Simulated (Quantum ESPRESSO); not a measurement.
LiPb under changes of volume

One of the cells (22.213 Å³/atom); the others are scaled copies at fixed shape and fractional positions:

```xyz
2
Lattice="2.4935 1.4396 2.0627 -2.4935 1.4396 2.0627 0.0000 -2.8792 2.0627" Properties=species:S:1:pos:R:3 pbc="T T T"
Pb    0.0000    0.0000    0.0000
Li    0.0000    0.0000    3.0940
```

* Program: Quantum ESPRESSO 7.5
* Functional: PBE
* Potentials or basis: SSSP 1.3 efficiency PBE
* Cutoff: 748 eV
* Density cutoff: 5987 eV
* k mesh: 8 × 8 × 8
* Occupations: fermi-dirac, width 0.05 eV
* Spin: no spin polarisation

| volume (Å³/atom) | energy over the lowest point (meV/atom) | pressure (GPa) |
| --- | --- | --- |
| 20.880 | 19.18 | 3.3 |
| 21.325 | 10.97 | 2.4 |
| 21.769 | 5.19 | 1.6 |
| 22.213 | 1.61 | 0.8 |
| 22.657 | 0.00 | 0.2 |
| 23.102 | ? | ? |
| 23.546 | 1.99 | -1.0 |

**Question.** What does the run at 23.102 Å³/atom give?

**Answer.** Energy over the lowest point 0.19 meV/atom; pressure -0.4 GPa.

Worked out: A Birch-Murnaghan fit of order 3 (a polynomial in V^(-2/3)) to the other rows has its minimum at 22.83 Å³/atom with B0 = V·E''(V) = 32 GPa and B' = 4.1 at fixed shape and positions, which overstates the stiffness. It gives 0.18 meV/atom at 23.102 Å³/atom, against the run's 0.19, and -dE/dV = -0.4 GPa, against -0.4.

Energies are extrapolated to zero smearing.

Run times: 7 timed runs behind this (PBE single point; inputs of 2 atoms) needed 50 to 97 s of wall time each (median 61 s), on one thread of Arm Neoverse V1. Launch command: `OMP_NUM_THREADS=1 pw.x -in pw.in > pw.out`. The hosts were shared with other jobs, which can slow a run.
